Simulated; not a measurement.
## NbP2: competing structures

All numbers below come from DFT r2SCAN, scalar-relativistic, plane waves, PAW. All cells share a 500 eV cutoff and Γ-centred k meshes spaced at most 0.3 Å⁻¹ (0.19 for metals, 2π included).

Temperature and zero-point effects are left out. Only the structures computed here compete, so a lower one can exist. For metals, differences of a few meV/atom aren't resolved. No run is spin-polarised.

```tsv
#	started from	space group	atoms	V (Å³/atom)	ΔE (meV/atom)	gap on mesh (eV)
1	database cell	C2/m (No. 12)	6	16.1	0	0.00
2	fluorite type	Fm-3m (No. 225)	3	18.3	714	0.00
3	cubic Laves (C15) type	Fd-3m (No. 227)	6	14.6	1205	0.00
```

The lowest structure: Space group C2/m (No. 12), monoclinic, a = 8.872 Å, b = 3.294 Å, c = 7.558 Å, β = 119.1°. Nb is coordinated by 8 P at 2.58–2.63 Å, 1 Nb at 2.98 Å and 2 Nb at 3.29 Å; P on Wyckoff site i (2 atoms of the primitive cell) is coordinated by 5 Nb at 2.61–2.63 Å and 3 P at 2.77–2.90 Å (next P at 3.29 Å); around P on Wyckoff site i (2 atoms of the primitive cell) lie 1 P at 2.20 Å (next Nb at 2.58 Å). Its energy against the elements is -0.77 eV/atom. Energies over the elements count from the lowest elemental structures computed at the same level, with no empirical corrections.

```
Nb P
1.0
     4.43591   -1.64713    0.00000
     4.43591    1.64713    0.00000
    -3.67086    0.00000    6.60721
Nb P
2 4
Direct
  0.84016 0.84016 0.79926
  0.15984 0.15984 0.20075
  0.59683 0.59683 0.90123
  0.40317 0.40317 0.09877
  0.13323 0.13323 0.52639
  0.86677 0.86677 0.47361
```

The second: Space group Fm-3m (No. 225), cubic, a = 6.032 Å. Nb has 8 P at 2.61 Å; P has 4 Nb at 2.61 Å and 6 P at 3.02 Å.

Run times: 8 of the runs behind this needed 11 s to 6.6 min of wall time each (median 70 s), on 1 to 4 threads of Arm Neoverse V2 or Intel Xeon 6975P-C (Granite Rapids), where recorded. Launch command of the longest: `dft run input.yaml --threads 1 --pin off --max-ram 3072MiB --backend cpu --events-out ev --progress --plain --runs-dir out`. Some hosts were shared with other jobs. The program was a development build.
